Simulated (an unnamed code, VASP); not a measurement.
# B26P27 (V_B) in two plane-wave programs

Wanted: the spread between two codes on one cell, functional and k mesh. The cell is taken from a series of runs on this material, whose earlier steps may have relaxed, scaled, displaced or heated it; both programs get it as it stands.

Calculated with the unnamed code; plane waves, with VASP 6.6.1 beside it; r2SCAN.

## (1) The starting structure

The cell holds 53 atoms: 26 B and 27 P. Its edges and angles: a = 9.912 Å, b = 9.912 Å, c = 9.912 Å, α = 60.0°, β = 60.0°, γ = 60.0°. It derives from BP (BP (F-43m)). Nearest the centre at fractional (0.667, 0.333, 0.667): P37 at 2.02 Å, P38 at 2.04 Å, P46 at 2.04 Å, P40 at 2.05 Å, B13 at 3.28 Å, B5 at 3.28 Å, B3 at 3.29 Å, B19 at 3.29 Å.

Coordinates:

```
B P
1.0
     0.00000    7.00869    7.00869
     7.00869    0.00000    7.00869
     7.00869    7.00869    0.00000
B P
26 27
Direct
  0.99922 0.00046 0.99911
  0.99889 0.00078 0.33297
  0.99976 0.00286 0.66461
  0.99998 0.33254 0.99988
  0.99871 0.33228 0.33599
  0.00146 0.33149 0.66402
  0.99978 0.66691 0.99961
  0.99899 0.66672 0.33286
  0.99966 0.66757 0.66468
  0.33307 0.00076 0.99880
  0.33278 0.00048 0.33267
  0.33297 0.00063 0.66510
  0.33610 0.33219 0.99868
  0.33289 0.33304 0.33278
  0.33603 0.33088 0.66255
  0.33298 0.66670 0.99887
  0.33286 0.66684 0.33275
  0.33516 0.66826 0.66366
  0.66460 0.00277 0.99995
  0.66519 0.00064 0.33287
  0.66267 0.00428 0.66262
  0.66404 0.33140 0.00142
  0.66261 0.33089 0.33596
  0.66478 0.66754 0.99954
  0.66376 0.66841 0.33496
  0.66333 0.66944 0.66322
  0.24879 0.25084 0.24863
  0.24861 0.25131 0.58354
  0.25093 0.25083 0.91412
  0.24929 0.58344 0.24919
  0.25051 0.58244 0.58284
  0.25061 0.58293 0.91473
  0.24922 0.91716 0.24913
  0.24856 0.91621 0.58333
  0.24948 0.91710 0.91551
  0.58366 0.25132 0.24848
  0.58266 0.25131 0.58261
  0.58383 0.24912 0.91838
  0.58294 0.58246 0.25039
  0.58210 0.58611 0.58175
  0.58304 0.58298 0.91487
  0.58349 0.91618 0.24840
  0.58376 0.91615 0.58364
  0.58316 0.91850 0.91419
  0.91418 0.25085 0.25084
  0.91865 0.24926 0.58359
  0.91552 0.25066 0.91546
  0.91485 0.58301 0.25043
  0.91499 0.58305 0.58294
  0.91589 0.58363 0.91579
  0.91559 0.91711 0.24939
  0.91423 0.91855 0.58306
  0.91543 0.91755 0.91540
```

## (2) the unnamed code: single point, r2SCAN

The unnamed code runs on its PAW soft_1 files.

A single point takes one fixed geometry, so differences don't come from the geometry; what else differs is listed under the comparison.

input.yaml

```yaml
crystal:
  checkpoint: "../qm2_M1.relax.run"
  host: checkpoint
basis:
  ecutwfc: 500
  xc_grid: 2
hamiltonian:
  xc: r2scan
  pseudopotentials: { kind: paw, paw: { folder: soft_1 } }
kpoints:
  mp_grid: { grid: [2, 2, 2], shift: [0.5, 0.5, 0.5] }
scf:
  occupations: { method: fixed }
  max_iter: 80
output:
  forces: true
  eigenvalues: true
  charged_corrections: { defect_position: [0.666667, 0.333333, 0.666667] }
checkpoint:
  read: "../qm2_M1.relax.run"
  write: "../qm2_M1.point_neutral.run"
  compress: false
  write_wavefunctions: false
  write_every: 100000
magnetization:
  spin_polarized: true
  initial_magnetization: 1
  spin_locking: { lock_magnetization: hard }
```

Run with:

```sh
> dft run input.yaml --threads 8 --pin off --max-ram 15073MiB --backend cpu --events-out ev --progress --plain --runs-dir out
```

Numbers of over 12 decimals in the logs are rounded to 6 here.

What it wrote:

```text
Warning: This run holds its total moment fixed (magnetization.spin_locking.lock_magnetization: hard) and mixes its density by anderson or broyden (scf.mixing.algorithm, typed or taken by auto). Slabs with a fixed moment have converged under broyden above another state at the same moment, at the default mixing steps and at smaller ones, and under scf.lower_state_search: standard, light or off a state that such a mixer [...]
checkpoint.read: neither the saved density nor the saved orbitals are used: the state is of another total charge, and does not settle where this run's electrons and spins go. The run starts from its atoms. Which states do: the manual's quickstart, A charge series.
crystal.checkpoint: the structure is that of <dir>, a `relax` run, at its step 9: its result, under r2scan at a charge of -2 e; 53 atoms read, 0 with a starting moment; this deck's charge is 0 e; no density is read with it (checkpoint.read); crystal.structure_sha256 for this input is
Engine: dft, x86_64-unknown-linux-gnu
Pseudopotentials: kind: paw
Pseudopotential: B, paw, valence charge 3, recommended cutoff 500 eV (meta_gga), soft_1/B.paw
Pseudopotential: P, paw, valence charge 5, recommended cutoff 500 eV (meta_gga), soft_1/P.paw
Functional definition: r2SCAN
  parameter k0 = 0.174
  parameter k1 = 0.065
  parameter a1 = 4.9479
  exchange = r2scan_x(k0 = k0, k1 = k1, a1 = a1)
  correlation = r2scan_c
Crystal: 53 atoms, lattice volume = 688.559 Å³
Basis set: ecut = 500 eV, 17477 PW (Γ), exchange–correlation on 150×150×150 points (8 copies of the dense FFT grid, shifted against one another)
Bands: 160, of which v1, the nominal top of the filled ones, is band 107 counted from 1 (106 counted from 0)
Symmetry: 1 space group operations
Space group: P1 (ITA 1), of the structure as read, at distance tolerance 8.8e-5 Å
Magnetic group: BNS 1.1 (UNI 1), of the structure as read, at distance tolerance 8.8e-5 Å
k-points: 4 of 8 (time reversal used)
Non-local potential: B, projectors of the file, l = 0: 2, l = 1: 2, l = 2: 1
Non-local potential: P, projectors of the file, l = 0: 2, l = 1: 2, l = 2: 1
PAW form: soft (Blöchl's): semilocal exchange-correlation on the pseudo side does not see the compensation charge
PAW frozen core: B, regenerated for the run's functional (the file was generated under x = pbe(κ = 0.804, μ = 0.219515), c = pbe(β = 0.066725))
PAW frozen core: P, regenerated for the run's functional (the file was generated under x = pbe(κ = 0.804, μ = 0.219515), c = pbe(β = 0.066725))
PAW one-centre angular grid: B, 302 points (default); XC on 223 of its mesh's 2233 points in the sphere
PAW one-centre angular grid: P, 302 points (default); XC on 160 Gauss nodes
Initial density: superposition of atomic densities (chi_scale 0.1, normalization cell)
Starting moments: Σ|m| = 1 μB on 53 of 53 sites
Initial wavefunctions: pseudopotential atomic-orbital guess
Functional: x = r2scan, c = r2scan; τ floored in thin density (d = 2e-4 eV/Å³)
SCF iter   1: F=—  HF=-24594.231892 eV  |F-HF|=—  |Δ(HF+E_count)|=         —  Δρ=3.60e-2 (↑3.58e-2 ↓3.60e-2)  dr2=3.86e1  dr2_τ=1.05e0  dr2_m=3.78e-2  M=1.000 μB ∫|m|=1.005 μB  β_m=1.20  ethr=3.10e-3  ⟨swp⟩=5.0  Hψ=4980  notcnv=0  defer=392
preconditioner: auto → Resta (q_TF=auto, 2.244 Å⁻¹)  ε∞=4.5  [insulator: Δε(μ)=0.051 eV  Ē_g=11.015 eV  n_scr=136 (ndim 8)  ℏωp=20.7 eV  f_vac=0.000  ε∞_Penn≈4.5]
spin=Collinear: Resta preconditioning applied to the charge; magnetization (m = ρ↑ − ρ↓) channel mixes plain (no charge-response kernel on spin).
SCF iter   2: F=—  HF=-24589.323658 eV  |F-HF|=—  |Δ(HF+E_count)|=    4.91e0  Δρ=2.48e-2 (↑2.48e-2 ↓2.48e-2)  dr2=1.70e1  dr2_τ=3.41e-2  dr2_m=1.44e-3  M=1.000 μB ∫|m|=1.074 μB  β_m=1.20  ethr=3.10e-3  ⟨swp⟩=2.1  Hψ=2045  notcnv=0  defer=408  κ⁻¹=1.0e0(r=1)
SCF iter   3: F=—  HF=-24587.256060 eV  |F-HF|=—  |Δ(HF+E_count)|=    2.07e0  Δρ=9.39e-3 (↑9.35e-3 ↓9.39e-3)  dr2=2.19e0  dr2_τ=7.32e-3  dr2_m=7.42e-4  M=1.000 μB ∫|m|=1.143 μB  β_m=1.20  ethr=3.10e-3  ⟨swp⟩=2.0  Hψ=1743  notcnv=0  defer=407  κ⁻¹=6.1e-2(r=2)
SCF iter   4: F=—  HF=-24587.227013 eV  |F-HF|=—  |Δ(HF+E_count)|=   2.90e-2  Δρ=4.70e-3 (↑4.69e-3 ↓4.70e-3)  dr2=6.48e-1  dr2_τ=1.66e-3  dr2_m=1.24e-4  M=1.000 μB ∫|m|=1.137 μB  β_m=1.20  ethr=1.03e-3  ⟨swp⟩=2.1  Hψ=1526  notcnv=0  defer=410  κ⁻¹=9.7e-3(r=3)
[...]
atom   4  P     -0.63330043     0.05823363     0.04902109
  atom   5  B      0.13212569    -0.18645520    -0.57002194
  atom   6  P     -0.01984435     0.09750196    -0.15574067
  atom   7  B      0.06673582    -0.13107426     0.06422224
  atom   8  P      0.04735195    -0.01034668     0.05125691
  atom   9  B      0.12057865    -0.59023982    -0.15575669
  atom  10  P     -0.02899621    -0.15485069     0.08601509
  atom  11  B      0.52344830    -0.19380053    -0.18450375
  atom  12  P      0.18719641     0.07636283     0.05337309
  atom  13  B     -0.08754732    -0.10723406    -0.09141767
  atom  14  P     -0.00687446     0.00025900    -0.00557583
  atom  15  B     -0.00380752    -0.02097804    -0.04551010
  atom  16  P      0.00617209     0.04245414     0.69571914
  atom  17  B      0.07251472     0.05693818    -0.12144418
  atom  18  P      0.04978995     0.06275181    -0.02061779
  atom  19  B     -0.02168599    -0.02503554    -0.00641193
  atom  20  P      0.04338591     0.05599578    -0.63017689
  atom  21  B     -0.07916294    -0.10851573    -0.08511598
  atom  22  P     -0.52568421    -0.51163657    -0.52825533
  atom  23  B      0.03819267     0.01326508    -0.09546667
  atom  24  P      0.44905930     0.46279112    -0.39567936
  atom  25  B     -0.14503000    -0.59279475     0.11185684
  atom  26  P      0.08233006    -0.15599646    -0.02744863
  atom  27  B      0.03242271    -0.11088641     0.02809335
[...]
atom  46  P     -0.04275793    -0.02528364     0.21379532
  atom  47  P      0.01729434     0.03020251     0.01885676
  atom  48  B     -0.11878448     0.05795890     0.07040734
  atom  49  P     -0.02223210     0.06368937     0.05310780
  atom  50  B     -0.59725152     0.10788747    -0.15281214
  atom  51  P     -0.17000188    -0.01313781     0.09327498
  atom  52  B     -0.16798856     0.55551372    -0.17112340
  atom  53  P      0.05633949     0.22411956     0.06271288
  max |Σ_I F_I| component: 3.63e-3 eV/Å
--- Band table (eV; the first three rows and the last of 8) ---
  k-point 0 ↑: bands = [... 103 lower, 7.3333, 7.3544, 7.5780, 8.2472, 8.3519, 9.8498, 9.8574, 9.9048, ... 49 higher]
  k-point 1 ↑: bands = [... 103 lower, 6.7087, 7.1095, 7.2060, 7.8239, 8.0843, 9.8223, 10.5540, 10.6783, ... 49 higher]
  k-point 2 ↑: bands = [... 103 lower, 6.6907, 7.1233, 7.1622, 7.8177, 8.1550, 9.8167, 10.5472, 10.6757, ... 49 higher]
  k-point 3 ↓: bands = [... 103 lower, 6.8399, 7.1437, 7.3165, 8.3007, 8.3802, 9.8411, 10.5666, 10.6943, ... 49 higher]
```

Elapsed: 46 s, on 8 threads of Intel Xeon Platinum 8375C at 2.90GHz (Ice Lake), shared host; peak memory 5.3 GiB.

## (3) VASP: single point, r2SCAN

The same cell, functional and mesh now go to VASP, with its own data sets.

Lines of VASP's logs that name or quote its potential files are left out.

INCAR

```
SYSTEM = B26P27
PREC = Accurate
ENCUT = 460
EDIFF = 1E-06
NELM = 200
ISMEAR = 0
SIGMA = 0.01
LREAL = Auto
ALGO = Normal
METAGGA = R2SCAN
LASPH = .TRUE.
NBANDS = 144
ISPIN = 2
MAGMOM = -0 -0 0.01 0 -0 0.01 0 -0 -0 -0 -0 -0 -0 -0 0.01 -0 -0 0 0.01 -0 0.01 0.01 0.01 -0 0 0.02 0 0.01 0 0 0 0 0 0.01 0 0.02 0.14 0.04 0 0.08 0 0.01 0.02 0 0 0.02 -0 0 -0 -0 0 0 -0
LORBIT = 11
LWAVE = .FALSE.
LCHARG = .FALSE.
ISIF = 2
ISYM = 0
NUPDOWN = 1
GGA_COMPAT = .FALSE.
LMIXTAU = .TRUE.
KPAR = 4
```

POSCAR

```
B26P27
1.0
    0.0000000000      7.0086929125      7.0086929125
    7.0086929125      0.0000000000      7.0086929125
    7.0086929125      7.0086929125      0.0000000000
B P
26 27
Direct
    0.9992181034      0.0004635481      0.9991066660
    0.9988929654      0.0007805429      0.3329699101
    0.9997597321      0.0028624890      0.6646142195
    0.9999835099      0.3325419244      0.9998754540
    0.9987102717      0.3322806856      0.3359850724
    0.0014632467      0.3314928383      0.6640180171
    0.9997836704      0.6669098039      0.9996148477
    0.9989941690      0.6667191067      0.3328620327
    0.9996639270      0.6675671665      0.6646842131
    0.3330661979      0.0007648483      0.9988042411
    0.3327815264      0.0004780105      0.3326660788
    0.3329699336      0.0006306661      0.6651023978
    0.3361026516      0.3321854459      0.9986807417
    0.3328860682      0.3330403740      0.3327842534
    0.3360303453      0.3308811508      0.6625453878
    0.3329825261      0.6667028342      0.9988682128
    0.3328582039      0.6668350444      0.3327548786
    0.3351557859      0.6682558939      0.6636623102
    0.6645954796      0.0027661598      0.9999466757
    0.6651888553      0.0006350314      0.3328735549
    0.6626726330      0.0042771186      0.6626198499
    0.6640359671      0.3313972675      0.0014180877
    0.6626117451      0.3308867812      0.3359585135
    0.6647838521      0.6675391880      0.9995377868
    0.6637611282      0.6684102004      0.3349584685
    0.6633305109      0.6694363819      0.6632153443
    0.2487875904      0.2508384508      0.2486323056
    0.2486074716      0.2513080594      0.5835393838
    0.2509323498      0.2508338831      0.9141181615
    0.2492870830      0.5834374653      0.2491923981
    0.2505101478      0.5824382314      0.5828369843
    0.2506138729      0.5829305935      0.9147327372
    0.2492173945      0.9171571145      0.2491323350
    0.2485587838      0.9162093820      0.5833250617
    0.2494845209      0.9170976789      0.9155071268
    0.5836625568      0.2513168453      0.2484785632
    0.5826587848      0.2513084395      0.5826106691
    0.5838302001      0.2491157624      0.9183829418
    0.5829377052      0.5824565435      0.2503933779
    0.5820961682      0.5861094377      0.5817458819
    0.5830448038      0.5829820758      0.9148718576
    0.5834856876      0.9161780088      0.2484026152
    0.5837558934      0.9161549334      0.5836399033
    0.5831630091      0.9184995159      0.9141949148
    0.9141834356      0.2508476073      0.2508419530
    0.9186541579      0.2492584924      0.5835867747
    0.9155164656      0.2506622576      0.9154646968
    0.9148537939      0.5830053016      0.2504272581
    0.9149853926      0.5830497808      0.5829430896
    0.9158892130      0.5836266819      0.9157851790
    0.9155886013      0.9171147084      0.2493924470
    0.9142289874      0.9185475849      0.5830626656
    0.9154289845      0.9175514781      0.9153955441
```

KPOINTS

```
Points of the shifted mesh
8
Reciprocal
 0.2500000000  0.2500000000  0.2500000000 1
 0.2500000000  0.2500000000  0.7500000000 1
 0.2500000000  0.7500000000  0.2500000000 1
 0.2500000000  0.7500000000  0.7500000000 1
 0.7500000000  0.2500000000  0.2500000000 1
 0.7500000000  0.2500000000  0.7500000000 1
 0.7500000000  0.7500000000  0.2500000000 1
 0.7500000000  0.7500000000  0.7500000000 1
```

Potentials, in the order of the species: B and P (PBE family, release 64).

Run with:

```sh
> mpirun -np 8 vasp_std
```

What it wrote:

```text
[banner, memory and clock lines left out]
running    8 mpi-ranks, on    1 nodes
[...]
|                                                                             |
|           W    W    AA    RRRRR   N    N  II  N    N   GGGG   !!!           |
|           W    W   A  A   R    R  NN   N  II  NN   N  G    G  !!!           |
|           W    W  A    A  R    R  N N  N  II  N N  N  G       !!!           |
|           W WW W  AAAAAA  RRRRR   N  N N  II  N  N N  G  GGG   !            |
|           WW  WW  A    A  R   R   N   NN  II  N   NN  G    G                |
|           W    W  A    A  R    R  N    N  II  N    N   GGGG   !!!           |
|                                                                             |
|     For optimal performance we recommend to set                             |
|       NCORE = 2 up to number-of-cores-per-socket                            |
|     NCORE specifies how many cores store one orbital (NPAR=cpu/NCORE).      |
|     This setting can greatly improve the performance of VASP for DFT.       |
[...]
|                                                                             |
|     You enforced a specific xc type in the INCAR file but a different       |
|     [... a line on the potential file left out ...]
|     I HOPE YOU KNOW WHAT YOU ARE DOING!                                     |
|                                                                             |

 LDA part: xc-table for (None), standard interpolation
 POSCAR, INCAR and KPOINTS ok, starting setup
[...]
entering main loop
       N       E                     dE             d eps       ncg     rms          rms(c)
DAV:   1     0.501949115860E+03    0.50195E+03   -0.88167E+04  4608   0.122E+03
DAV:   2    -0.434192638614E+03   -0.93614E+03   -0.88649E+03  5552   0.214E+02
DAV:   3    -0.498292923183E+03   -0.64100E+02   -0.63073E+02  5696   0.529E+01
DAV:   4    -0.499820809324E+03   -0.15279E+01   -0.15162E+01  5752   0.869E+00
[...]
DAV:  16    -0.453123972145E+03    0.53516E-05   -0.74402E-05  5472   0.176E-02    0.105E-02
DAV:  17    -0.453123994966E+03   -0.22821E-04   -0.14706E-05  5256   0.124E-02    0.958E-03
DAV:  18    -0.453123995739E+03   -0.77337E-06   -0.11821E-06  3464   0.319E-03
   1 F= -.45312400E+03 E0= -.45312400E+03  d E =-.901203E-10  mag=     1.0000
```

Hardware: 8 MPI ranks of Intel Xeon 6975P-C (Granite Rapids), shared host.

From OUTCAR (step 3):

```text
  FREE ENERGIE OF THE ION-ELECTRON SYSTEM (eV)
  ---------------------------------------------------
  free  energy   TOTEN  =      -453.1239957394 eV

  energy  without entropy=     -453.1239957393  energy(sigma->0) =     -453.12399574

 magnetization (x)
# of ion       s       p       d       tot
------------------------------------------
    1        0.000  -0.000   0.000  -0.000
    2       -0.000  -0.000   0.000  -0.000
    3        0.000   0.001   0.000   0.001
    4        0.000  -0.000   0.000  -0.000
    5        0.000   0.001   0.000   0.001
    6        0.002   0.009   0.000   0.010
    7        0.000   0.000   0.000   0.000
    8        0.000  -0.000   0.000  -0.000
    9        0.000  -0.000   0.000  -0.000
   10       -0.000  -0.001   0.000  -0.001
   11       -0.000  -0.002   0.000  -0.002
   12       -0.000  -0.002   0.000  -0.002
   13       -0.001  -0.003   0.000  -0.004
[...]
--------------------------------------------------
tot          0.074   0.498   0.000   0.572

[... 1 further part left out ...]
```

The run ends at a pressure of -12.78 GPa, with forces up to 0.96 eV/Å.

## (4) Differences

Known differences besides the potentials themselves: VASP starts from the moments at which the unnamed code ended; VASP keeps PBE cores, the unnamed code makes them for the functional; fixed occupations in the unnamed code, narrow Gaussian smearing in VASP; the cutoff is 500 eV in the unnamed code and 460 eV in VASP (PREC = Accurate, projectors in real space); site moments are counted in spheres of each program's own size. Total energies have different zeros and are not compared.

Compared:

| quantity | unnamed code | VASP | difference |
| --- | --- | --- | --- |
| total moment, fixed by the input (μB) | 1.00 | 1.00 | 0.00 |
| moment on P37 (μB) | 0.14 | 0.20 | -0.06 |
| moment on P40 (μB) | 0.08 | 0.11 | -0.02 |
| moment on P38 (μB) | 0.04 | 0.10 | -0.07 |

Forces on 7 of the 53 atoms, those with the largest forces and the largest differences (eV/Å; atoms numbered as in POSCAR):

| atom | unnamed code x, y, z | VASP x, y, z |
| --- | --- | --- |
| B18 | -0.146, 0.108, -0.610 | -0.194, 0.171, -0.691 |
| P34 | 0.006, 0.042, 0.696 | 0.034, -0.002, 0.784 |
| P37 | -0.526, -0.512, -0.528 | -0.551, -0.545, -0.566 |
| P38 | 0.449, 0.463, -0.396 | 0.429, 0.431, -0.430 |
| P40 | 0.453, -0.382, 0.464 | 0.406, -0.409, 0.561 |
| P42 | 0.687, 0.041, 0.014 | 0.653, 0.003, 0.038 |
| P46 | -0.395, 0.466, 0.461 | -0.358, 0.425, 0.571 |

The forces differ by 25 meV/Å r.m.s., which is 9.4 % of the r.m.s. force of 0.261 eV/Å (both taken over all components).

## (5) Results

| Property | Result |
| --- | --- |
| r.m.s. force difference (single point, r2SCAN) | 9.4 % of the r.m.s. force |

What this shows: The r.m.s. force difference is 9.4 % of the r.m.s. force (single point, r2SCAN), beyond the 3 % picked in this series as the mark of a large difference. What causes the difference of the single point, r2SCAN pair stays open here. How closely two codes agree says nothing of how well the functional describes the real material.

[Lines on the potential files, build, host, timing and source positions are cut from VASP's logs without a mark.]

[Logs are printed without paths, hosts, clocks, repeated set-up lines and the standing remarks that a program may print on its own settings, such as how far it seeks lower states.]

[Hosts, paths, dates, database ids (printed as entryN), source tags and the programs' standing remarks are cut or masked in the printed files.]

[VASP runs that did not converge can be left out without a line of their own.]
